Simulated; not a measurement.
# CaF3 under changes of volume

One of the cells (11.627 Å³/atom); the others are scaled copies at fixed shape and fractional positions:

```
Ca F
1.0
    -1.89941    1.89941    3.22268
     1.89941   -1.89941    3.22268
     1.89941    1.89941   -3.22268
Ca F
1 3
Cartesian
  0.0000 0.0000 0.0000
  0.0000 0.0000 3.2227
  1.8994 0.0000 1.6113
  0.0000 1.8994 1.6113
```

The cell comes from a database or a generator and needn't be the stable form of this composition.

| Property | Result |
| --- | --- |
| Program | unnamed code |
| Functional | LDA |
| Potentials or basis | built-in PAW |
| Cutoff | 420 eV (not typed: the program's choice for these potentials) |
| k mesh | 10 × 10 × 10 |
| Occupations | fermi-dirac, width 0.05 eV |
| Spin | no spin polarisation |

```csv
volume (Å³/atom),energy over the lowest point (meV/atom),pressure (GPa)
10.929,0.00,-4.7
11.162,8.11,-6.3
11.394,18.47,-7.7
11.627,30.73,-9.0
11.859,44.72,-10.1
12.092,60.23,-11.1
12.324,?,?
```

**Question.** What does the run at 12.324 Å³/atom give?

**Answer.** Energy over the lowest point 77.05 meV/atom; pressure -11.9 GPa.

Worked out: A Birch-Murnaghan fit of order 3 (a polynomial in V^(-2/3)) to the other rows has no minimum within the range. It gives 76.98 meV/atom at 12.324 Å³/atom, against the run's 77.05, and -dE/dV = -12.0 GPa, against -11.9.

Energies are extrapolated to zero smearing.

Caveats: an odd number of electrons without spin polarisation forces a metal; a magnetic or distorted state may lie lower; the PAW data sets come from PBE, with cores solved anew for the run's functional, which leaves a small shift of forces and pressure.

Timing: 7 timed runs behind this (LDA single point; inputs of 4 atoms) took 2.5 to 3.6 s of wall time each (median 2.6 s), on 2 threads of Arm Neoverse V2. Launch command: `dft run input.yaml --threads 2 --pin off --max-ram 5632MiB --backend cpu --events-out ev --progress --plain --runs-dir out`. The hosts were shared, and the program was a development build.
